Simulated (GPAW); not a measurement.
# YbP (Fm-3m) in GPAW: convergence with density grid spacing (A)

Aim: find how far density grid spacing (A) must go before the results for YbP settle, at LDA. This setting moves, with any that are tied to it; all else stays.

All numbers are computed with GPAW 26.7.0; they aren't measurements. Logs are shortened: lines on timing, memory, paths and dates and some standing lists are left out, and cuts for length are marked. The log counts tension as positive stress, the text compression.

**1. The crystal as given**

It takes space group Fm-3m (No. 225, cubic). Conventional cell: a = 5.551 Å, b = 5.551 Å, c = 5.551 Å, α = 90.00°, β = 90.00°, γ = 90.00°. Around Yb (site symmetry m-3m) lie 6 P at 2.78 Å. P (site symmetry m-3m) is surrounded by 6 Yb at 2.78 Å.

**2. With density grid spacing (A) 0.24**

Input file run.py:

```python
from ase import Atoms
from ase.dft.bandgap import bandgap
from ase.io import write
from ase.units import GPa
from gpaw import GPAW, PW

atoms = Atoms(['Yb', 'P'],
              cell=[[0.0, 2.77575, 2.77575],
                    [2.77575, 0.0, 2.77575],
                    [2.77575, 2.77575, 0.0]],
              scaled_positions=[[0.5, 0.5, 0.5],
                                [0.0, 0.0, 0.0]],
              pbc=True)
atoms.set_initial_magnetic_moments([1.0, 0.0])

calc = GPAW(mode=PW(800),
            h=0.24,
            xc='LDA',
            kpts={'size': (6, 6, 6), 'gamma': True},
            occupations={'name': 'fermi-dirac', 'width': 0.05},
            nbands=29,
            convergence={'density': 1e-05, 'energy': 1e-05},
            maxiter=100,
            txt='gpaw.txt')
atoms.calc = calc
energy = atoms.get_potential_energy()
forces = atoms.get_forces()
stress = atoms.get_stress()
calc.write('gs.gpw')
write('result.traj', atoms)
print(f'Energy: {energy:.6f} eV')
print('Forces (eV/A):')
print(forces.round(4))
print('Stress (GPa):', (stress / GPa).round(3))
print('Moments:', calc.get_magnetic_moments().round(3))
print('Fermi level:', round(calc.get_fermi_level(), 4), 'eV')
print(f'Gap: {bandgap(calc)[0]:.4f} eV, direct: {bandgap(calc, direct=True)[0]:.4f} eV')
```

Potentials or basis: the program's PAW data sets (release 1.2.1) made for this functional, pw.

The run is started by

```
> OMP_NUM_THREADS=1 python run.py
```

It took 57 s on 1 thread of Arm Neoverse V1, shared host; peak memory 0.19 GiB.

What came out:

```yaml
Free_energy: -10.2295 eV
Pressure: -2.9 GPa
Band_gap_on_the_k_mesh: none (metal or under the smearing width)
Net_moment: 0.00 μB per cell
```

**3. With density grid spacing (A) 0.2**

run.py, as its differences from that of step 2:

```diff
@@ -16,3 +16,3 @@
 calc = GPAW(mode=PW(800),
-            h=0.24,
+            h=0.2,
             xc='LDA',
```

Potentials or basis: the program's PAW data sets (release 1.2.1) made for this functional, pw.

The run is started by

```
> OMP_NUM_THREADS=1 python run.py
```

Run time: 51 s. Hardware: 1 thread of Arm Neoverse V1, shared host; peak memory 0.2 GiB.

Results:

```
Free energy            : -10.2307 eV
Pressure               : -2.9 GPa
Band gap on the k mesh : none (metal or under the smearing width)
Net moment             : 0.00 μB per cell
```

**4. With density grid spacing (A) 0.17**

run.py, as its differences from that of step 3:

```diff
@@ -16,3 +16,3 @@
 calc = GPAW(mode=PW(800),
-            h=0.2,
+            h=0.17,
             xc='LDA',
```

The run is started by

```
> OMP_NUM_THREADS=1 python run.py
```

It took 80 s on 1 thread of Arm Neoverse V1, shared host; peak memory 0.21 GiB.

What came out:

```
Free energy            : -10.2309 eV
Pressure               : -2.9 GPa
Band gap on the k mesh : none (metal or under the smearing width)
Net moment             : 0.00 μB per cell
```

**5. With density grid spacing (A) 0.15**

run.py, as its differences from that of step 4:

```diff
@@ -16,3 +16,3 @@
 calc = GPAW(mode=PW(800),
-            h=0.17,
+            h=0.15,
             xc='LDA',
```

The run is started by

```
> OMP_NUM_THREADS=1 python run.py
```

It took 1.7 min on 1 thread of Arm Neoverse V1, shared host; peak memory 0.23 GiB.

It converged, with:

* Free energy: -10.2309 eV
* Pressure: -2.9 GPa
* Band gap on the k mesh: none (metal or under the smearing width)
* Net moment: 0.00 μB per cell

**6. With density grid spacing (A) 0.13**

run.py, as its differences from that of step 5:

```diff
@@ -16,3 +16,3 @@
 calc = GPAW(mode=PW(800),
-            h=0.15,
+            h=0.13,
             xc='LDA',
```

Potentials or basis: the program's PAW data sets (release 1.2.1) made for this functional, pw.

The run is started by

```
> OMP_NUM_THREADS=1 python run.py
```

Run time: 1.7 min. Hardware: 1 thread of Arm Neoverse V1, shared host; peak memory 0.27 GiB.

Results (log left out):

* Free energy: -10.2309 eV
* Pressure: -2.9 GPa
* Band gap on the k mesh: none (metal or under the smearing width)
* Net moment: 0.00 μB per cell

**7. With density grid spacing (A) 0.11**

run.py, as its differences from that of step 6:

```diff
@@ -16,3 +16,3 @@
 calc = GPAW(mode=PW(800),
-            h=0.13,
+            h=0.11,
             xc='LDA',
```

The run is started by

```
> OMP_NUM_THREADS=1 python run.py
```

It took 3.1 min on 1 thread of Arm Neoverse V1, shared host; peak memory 0.31 GiB.

The run converged. Its results:

```
Free energy            : -10.2309 eV
Pressure               : -2.9 GPa
Band gap on the k mesh : none (metal or under the smearing width)
Net moment             : 0.00 μB per cell
```

**8. With density grid spacing (A) 0.09**

run.py, as its differences from that of step 7:

```diff
@@ -16,3 +16,3 @@
 calc = GPAW(mode=PW(800),
-            h=0.11,
+            h=0.09,
             xc='LDA',
```

Potentials or basis: the program's PAW data sets (release 1.2.1) made for this functional, pw.

The run is started by

```
> OMP_NUM_THREADS=1 python run.py
```

gpaw.txt:

```text
__  _  _
 | _ |_)|_||  |
 |__||  | ||/\| - 26.7.0

Input parameters:
  mode=PW(ecut=800.0),
  convergence={'density': 1e-05, 'energy': 1e-05},
  h=0.09,
  kpts=MonkhorstPack(size=(6, 6, 6), gamma=True),
  maxiter=100,
  nbands=29,
  occupations=Occupations(name='fermi-dirac', width=0.05),
  xc=XC(name='LDA')

Diagonalizing LCAO Hamiltonian
Converting LCAO to pw mode

                Yb

       P

Atoms  # Å, Bohr magnetons
|   | symbol |        x |        y |        z |    initial magnetic moments |
|---|--------|----------|----------|----------|-----------------------------|
| 0 |     Yb | 2.775750 | 2.775750 | 2.775750 | ( 0.0000,  0.0000,  1.0000) |
| 1 |      P | 0.000000 | 0.000000 | 0.000000 | ( 0.0000,  0.0000,  0.0000) |

Unit cell  # Å
| periodic |        x |        y |        z |  lengths |    angles |
|----------|----------|----------|----------|----------|-----------|
|      yes | 0.000000 | 2.775750 | 2.775750 | 3.925503 | 60.000000 |
|      yes | 2.775750 | 0.000000 | 2.775750 | 3.925503 | 60.000000 |
|      yes | 2.775750 | 2.775750 | 0.000000 | 3.925503 | 60.000000 |

Number of symmetries: 48
Symmetry operations  # r_c * U_cc + t_c -> r_c
|    | kind |            matrix            |
|----|------|------------------------------|
|  0 |  σ   |  1, 0, 0,  1, 0,-1,  1,-1, 0 |
|  1 |  C2  |  1, 0, 0,  1,-1, 0,  1, 0,-1 |
|  2 |  E   |  1, 0, 0,  0, 1, 0,  0, 0, 1 |
|  3 |  σ   |  1, 0, 0,  0, 0, 1,  0, 1, 0 |
|  4 |  C4  |  1, 0,-1,  1, 0, 0,  1,-1, 0 |
|  5 |  S6  |  1, 0,-1,  1,-1, 0,  1, 0, 0 |
|  6 |  σ   |  1, 0,-1,  0, 1,-1,  0, 0,-1 |
|  7 |  C3  |  1, 0,-1,  0, 0,-1,  0, 1,-1 |
|  8 |  S6  |  1,-1, 0,  1, 0, 0,  1, 0,-1 |
|  9 |  C4  |  1,-1, 0,  1, 0,-1,  1, 0, 0 |
| 10 |  C3  |  1,-1, 0,  0,-1, 1,  0,-1, 0 |
| 11 |  σ   |  1,-1, 0,  0,-1, 0,  0,-1, 1 |
| 12 |  σ   |  0, 1, 0,  1, 0, 0,  0, 0, 1 |
| 13 |  C4  |  0, 1, 0,  0, 1,-1, -1, 1, 0 |
| 14 |  C3  |  0, 1, 0,  0, 0, 1,  1, 0, 0 |
| 15 |  S6  |  0, 1, 0, -1, 1, 0,  0, 1,-1 |
| 16 |  C2  |  0, 1,-1,  1, 0,-1,  0, 0,-1 |
| 17 |  σ   |  0, 1,-1,  0, 1, 0, -1, 1, 0 |
| 18 |  S4  |  0, 1,-1,  0, 0,-1,  1, 0,-1 |
| 19 |  C4  |  0, 1,-1, -1, 1, 0,  0, 1, 0 |
| 20 |  C3  |  0, 0, 1,  1, 0, 0,  0, 1, 0 |
| 21 |  σ   |  0, 0, 1,  0, 1, 0,  1, 0, 0 |
| 22 |  S6  |  0, 0, 1,  0,-1, 1, -1, 0, 1 |
| 23 |  C4  |  0, 0, 1, -1, 0, 1,  0,-1, 1 |
| 24 |  S4  |  0, 0,-1,  1, 0,-1,  0, 1,-1 |
| 25 |  C3  |  0, 0,-1,  0, 1,-1,  1, 0,-1 |
| 26 |  C2  |  0, 0,-1,  0,-1, 0, -1, 0, 0 |
| 27 |  S6  |  0, 0,-1, -1, 0, 0,  0,-1, 0 |
| 28 |  S4  |  0,-1, 1,  1,-1, 0,  0,-1, 0 |
| 29 |  C4  |  0,-1, 1,  0, 0, 1, -1, 0, 1 |
| 30 |  C2  |  0,-1, 1,  0,-1, 0,  1,-1, 0 |
| 31 |  σ   |  0,-1, 1, -1, 0, 1,  0, 0, 1 |
| 32 |  C3  |  0,-1, 0,  1,-1, 0,  0,-1, 1 |
| 33 |  S6  |  0,-1, 0,  0, 0,-1, -1, 0, 0 |
| 34 |  S4  |  0,-1, 0,  0,-1, 1,  1,-1, 0 |
| 35 |  C2  |  0,-1, 0, -1, 0, 0,  0, 0,-1 |
| 36 |  C2  | -1, 1, 0,  0, 1, 0,  0, 1,-1 |
| 37 |  S6  | -1, 1, 0,  0, 1,-1,  0, 1, 0 |
| 38 |  S4  | -1, 1, 0, -1, 0, 1, -1, 0, 0 |
| 39 |  C3  | -1, 1, 0, -1, 0, 0, -1, 0, 1 |
| 40 |  S6  | -1, 0, 1,  0, 0, 1,  0,-1, 1 |
| 41 |  C2  | -1, 0, 1,  0,-1, 1,  0, 0, 1 |
| 42 |  C3  | -1, 0, 1, -1, 1, 0, -1, 0, 0 |
| 43 |  S4  | -1, 0, 1, -1, 0, 0, -1, 1, 0 |
| 44 |  C2  | -1, 0, 0,  0, 0,-1,  0,-1, 0 |
[... 105 lines left out ...]
  PPCG
  Converge bands: occupied
  niter=2

density mixing:
  MSR1-Mixer
  Pratt-step length: 0.05
  Maximum mixing coefficient: 0.75
  Old densities: 10
  SVD Regularization: 0.005
  Good broyden scale: 1.0
  Trust region scale: 1.0
  Backstep threshold: 4.0
  History deletion threshold: 6.0
  Fourier metric: weight=20.0, sigma=0.015

occupation numbers:
  Fermi-Dirac:
    width: 0.0500  # eV

poisson solver:
  ecut: 6400.0  # eV

xc functional:
  name: None

convergence criteria:
- Maximum integral of absolute [dens]ity change: 1e-05 electrons / valence electron
- Maximum [total energy] change in last 3 cyles: 1e-05 eV / valence electron
- Maximum integral of absolute [eigenst]ate change: 4e-08 eV^2 / valence electron
maximum number of iterations: 100

SCF iterations
|iter     | |      energy | eigst |  dens |  magmom |
|---------|-|-------------|-------|-------|---------|
|iter:   1| |  -14.891356 | -0.16 |       |  +0.8411|
|iter:   2| |  -13.195448 | -2.02 | -0.97 |  +0.8032|
|iter:   3| |  -16.108677 | -0.42 | -1.03 |  +0.4083|
|iter:   4| |  -10.289579 | -0.77 | -0.66 |  +0.5033|
|iter:   5| |  -10.495121 | -1.80 | -1.45 |  +0.3024|
|iter:   6| |  -10.496083 | -3.44 | -1.34 |  +0.1919|
|iter:   7| |  -10.286550 | -1.89 | -1.37 |  +0.2734|
|iter:   8| |  -10.349835 | -3.13 | -1.61 |  +0.2888|
|iter:   9| |  -10.461116 | -1.87 | -1.51 |  +0.2049|
|iter:  10| |  -10.235677 | -2.12 | -1.38 |  +0.2117|
|iter:  11| |  -10.255690 | -3.62 | -1.85 |  +0.2093|
|iter:  12| |  -10.218520 | -3.40 | -1.75 |  +0.1918|
|iter:  13| |  -10.216928 | -4.15 | -2.24 |  +0.1485|
|iter:  14| |  -10.217883 | -5.37 | -2.44 |  +0.1357|
|iter:  15| |  -10.219062 | -5.00 | -2.54 |  +0.0613|
|iter:  16| |  -10.219140 | -5.00 | -2.87 |  -0.0067|
|iter:  17| |  -10.219437 | -5.46 | -2.92 |  -0.0203|
|iter:  18| |  -10.219512 | -6.37 | -3.42 |  -0.0002|
|iter:  19| |  -10.219501c| -7.74c| -4.21 |  +0.0001|
|iter:  20| |  -10.219497c| -8.10c| -4.64 |  -0.0001|
|iter:  21| |  -10.219499c| -8.82c| -5.35c|  -0.0000|

Converged in 21 steps
Energy contributions relative to reference atoms: (reference = -391623.036006)

Energy contributions:
  Kinetic:         -59.042785
  Coulomb:          54.071875
  Zero:              0.752730
  External:          0.000000
  Xc:               -5.989919
  Entropy:          -0.022800
  Spinorbit:         0.000000
  ----------------------------
  Free energy:     -10.230898
  Extrapolated:    -10.219499

dipole moment: (-15.034183, -15.034183, -15.034183)  # |e|*Ang

Total magnetic moment: (0.000000, 0.000000, -0.000033)

Local magnetic moments
|        x |        y |         z |
|----------|----------|-----------|
| 0.000000 | 0.000000 | -0.000019 |  # Yb   0
| 0.000000 | 0.000000 | -0.000014 |  # P    1

Fermi level: 7.071
Eigenvalues  # (at kpt = [0.000, 0.000, 0.000])
| band index |      eig [eV] | occ [0-1] |      eig [eV] | occ [0-1] |
|------------|---------------|-----------|---------------|-----------|
|          0 |       -43.670 |     1.000 |       -43.670 |     1.000 |
|        ... |               |           |               |           |
|          4 |        -3.231 |     1.000 |        -3.231 |     1.000 |
|          5 |         6.286 |     1.000 |         6.286 |     1.000 |
|          6 |         6.286 |     1.000 |         6.286 |     1.000 |
|          7 |         6.286 |     1.000 |         6.286 |     1.000 |
|          8 |         6.665 |     1.000 |         6.665 |     1.000 |
|          9 |         6.726 |     0.999 |         6.726 |     0.999 |
[... 8 lines left out ...]
|         18 |        10.841 |     0.000 |        10.841 |     0.000 |
|         19 |        10.841 |     0.000 |        10.841 |     0.000 |
|        ... |               |           |               |           |
|         28 |        27.369 |     0.000 |        27.369 |     0.000 |

No gap
No difference between direct/indirect transitions

Forces  # eV/Ang
|       x |        y |        z |
|---------|----------|----------|
| 0.00000 | -0.00000 | -0.00000 |  # Yb   0
| 0.00000 |  0.00000 |  0.00000 |  # P    1

Stress tensor  # eV/Ang^3
|         x |         y |         z |
|-----------|-----------|-----------|
|  0.018138 |  0.000000 | -0.000000 |
|  0.000000 |  0.018138 | -0.000000 |
| -0.000000 | -0.000000 |  0.018138 |

# Writing to gs.gpw (mode='')
```

Run time: 6 min. Hardware: 1 thread of Arm Neoverse V1, shared host; peak memory 0.44 GiB.

What came out:

```
Free energy            : -10.2309 eV
Pressure               : -2.9 GPa
Band gap on the k mesh : none (metal or under the smearing width)
Net moment             : 0.00 μB per cell
```

**9. Result**

```csv
density grid spacing (A),"energy less the tightest run, at zero smearing (meV/atom)",SCF cycles,CPU time (s),peak memory (GiB)
0.24,0.70,21,57,0.19
0.2,0.11,21,51,0.2
0.17,0.00,21,80,0.21
0.15,0.00,21,100,0.23
0.13,0.00,21,100,0.27
0.11,0.00,21,180,0.31
0.09,0.00,21,360,0.44
```

Against the tightest run, the energy stays within 1 meV/atom from 0.24 on. The tightest run that finished is the yardstick and may itself not be fully converged.

Caveats: one-centre terms of the f shell are cut off; spin-orbit coupling is left out, which moves the levels of the heavy elements; without U or exact exchange the f levels are misplaced, which can close gaps and shift moments and volumes.
